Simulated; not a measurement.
YCu: distorted cells

All numbers below come from DFT PBE, scalar-relativistic, plane waves, PAW.

Cutoff 420 eV; k points 12×12×12 on the computed 2-atom cell (Γ-centred); Gaussian smearing, width 0.10 eV; no spin polarisation.

Reference cell:

```
CELL_PARAMETERS angstrom
3.45812 0.00000 0.00000
0.00000 3.45812 0.00000
0.00000 0.00000 3.45812
ATOMIC_POSITIONS crystal
Y 0.00000 0.00000 0.00000
Cu 0.50000 0.50000 0.50000
```

Each variant moves atoms of this cell by the vectors given, if any (Å), and then applies a symmetric strain (tensor components, Cartesian axes). The reference cell isn't relaxed at this level. Energies are per atom at zero smearing, counted from the lowest variant. Pressure is positive in compression.

1. strain (xx yy zz yz xz xy, %) -0.53 -0.53 -0.53 0.00 0.00 0.00
2. strain (xx yy zz yz xz xy, %) -1.43 -1.43 -1.43 0.00 0.00 0.00
3. strain (xx yy zz yz xz xy, %) 0.39 0.39 0.39 2.00 2.00 -2.00
4. strain (xx yy zz yz xz xy, %) -3.31 -3.31 -3.31 0.00 0.00 0.00
5. strain (xx yy zz yz xz xy, %) -0.95 -0.95 -0.95 0.00 0.00 0.00
6. strain (xx yy zz yz xz xy, %) 1.69 1.69 1.69 0.00 0.00 0.00
7. strain (xx yy zz yz xz xy, %) 1.19 1.19 1.19 0.00 0.00 0.00
8. strain (xx yy zz yz xz xy, %) -1.30 -5.44 -4.70 -3.00 -1.52 -0.91; moves: Y1 (0.139, -0.206, -0.030); Cu2 (-0.139, 0.206, 0.030)
9. strain (xx yy zz yz xz xy, %) 0.07 0.07 0.07 0.00 0.00 0.00
10. strain (xx yy zz yz xz xy, %) -1.21 -1.21 -1.21 0.00 0.00 0.00
11. strain (xx yy zz yz xz xy, %) 2.68 2.68 2.68 0.00 0.00 0.00
12. strain (xx yy zz yz xz xy, %) 0.58 0.58 0.58 0.00 0.00 0.00

```tsv
variant	ΔE (meV/atom)	P (GPa)	largest force (eV/Å)	space group
1	6.0	2.71	0.00	Pm-3m
2	19.2	5.05	0.00	Pm-3m
3	13.9	0.91	0.00	R-3m
4	73.7	10.90	0.00	Pm-3m
5	11.2	3.77	0.00	Pm-3m
6	4.1	-2.00	0.00	Pm-3m
7	1.1	-1.06	0.00	Pm-3m
8	389.9	19.08	2.49	P1
9	1.5	1.30	0.00	Pm-3m
10	15.4	4.47	0.00	Pm-3m
11	15.6	-3.70	0.00	Pm-3m
12	0.0	0.18	0.00	Pm-3m
```

Time and hardware: 12 timed runs behind this (PBE single point; inputs of 2 atoms) took 2.7 to 54 s of wall time each (median 3.4 s), on one thread (processor not recorded). The program was a development build.
